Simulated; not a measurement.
A plane-wave DFT run (scalar-relativistic PAW potentials unless the input names others): input and command.

```yaml
crystal:
  lattice:
    - [-1.8293640559, 2.7374116739, 2.8078876409]
    - [1.8293640559, -2.7374116739, 2.8078876409]
    - [1.8293640559, 2.7374116739, -2.8078876409]
  atoms:
    - { symbol: na, position: [0.574211173, 0.574211173, 0.0] }
    - { symbol: "N", position: [0.112021445, 0.112021445, 0.0] }
    - { symbol: O, position: [0.1843792111, -0.010116309, 0.1944955201] }
    - { symbol: O, position: [0.7953881709, -0.010116309, 0.8055044799] }
basis:
  ecutwfc: 500
kpoints:
  mp_grid: { grid: [8, 8, 8] }
hamiltonian:
  xc: r2scan
scf:
  occupations: { method: gaussian, width: 0.02 }
  max_iter: 50
output:
  forces: true
  eigenvalues: true
  stress: true
```

```bash
dft run input.yaml --threads 1 --pin off --max-ram 2560MiB --backend cpu --events-out ev --progress --plain --runs-dir out
```

What will the program do with this input?

The program refuses it, because of an unknown element (crystal.atoms[0].symbol: "Na" → "na"). With the sound run's settings it is accepted.

Abridged log:
```
Error: YAML parse error: error: line 7 column 17: `na` is not an element symbol (H … Og, case-exact)
 --> <input>:7:17
  |
5 |     - [1.8293640559, 2.7374116739, -2.8078876409]
6 |   atoms:
7 |     - { symbol: na, position: [0.574211173, 0.574211173, 0.0] }
  |                 ^ `na` is not an element symbol (H … Og, case-exact)
8 |     - { symbol: "N", position: [0.112021445, 0.112021445, 0.0] }
9 |     - { symbol: O, position: [0.1843792111, -0.010116309, 0.1944955201] }
  |
```